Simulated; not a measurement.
The system is Al2O3.

```xyz
10
Lattice="4.4335 -2.8699 0.0000 4.4335 2.8699 0.0000 -2.1886 0.0000 4.6579" Properties=species:S:1:pos:R:3 pbc="T T T"
Al    6.4838    0.5316    1.9514
Al    0.1946   -0.5316    2.7064
Al    5.3895   -0.5316    4.2804
Al    1.2889    0.5316    0.3775
O     1.7649   -0.6086    1.6533
O     3.8863   -2.6251    1.1645
O     6.0078   -0.6086    0.6756
O     4.9135    0.6086    3.0045
O     2.7921    2.6251    3.4934
O     0.6706    0.6086    3.9822
```

The cell comes from a database or a generator and needn't be the stable form of this composition.

Base run:

- Program: an electronic-structure code
- Functional: BLYP
- Potentials or basis: built-in PAW
- Cutoff: 420 eV
- Density cutoff: 1680 eV
- k mesh: 6 × 6 × 6
- Occupations: fermi-dirac, width 0.05 eV
- Spin: no spin polarisation

Its results: band gap on the k mesh 4.74 eV, direct; pressure 2.6 GPa; largest force 0.070 eV/Å.

Q: After a change of settings the same cell gave: band gap on the k mesh 4.42 eV, direct; pressure -7.3 GPa; largest force 0.373 eV/Å. Which change was it?
A. functional from BLYP to r2SCAN; cutoff from 420 eV to 500 eV; density cutoff from 1680 eV to 2000 eV
B. functional from BLYP to LDA
C. functional from BLYP to PBEsol

A: B.

LDA binds more tightly than BLYP, so the same cell stands under less pressure.

Caveats: the PAW data sets come from PBE, with cores solved anew for the run's functional, which leaves a small shift of forces and pressure; the density of states is complete only up to the lowest level of the last band computed; the potentials were made for another functional, which shifts forces and pressure (some runs).

Not every run made on this cell is shown here.

Cost: 4 timed runs behind this (inputs of 10 atoms) took 16 to 33 s of wall time each, on 4 threads of Arm Neoverse V1 or Arm Neoverse V2. Among them: PBEsol band structure, 16 s. Launch command: `dft run input.yaml --threads 4 --pin off --max-ram 11264MiB --backend cpu --events-out ev --progress --plain --runs-dir out`. The hosts were shared, and the program was a development build.
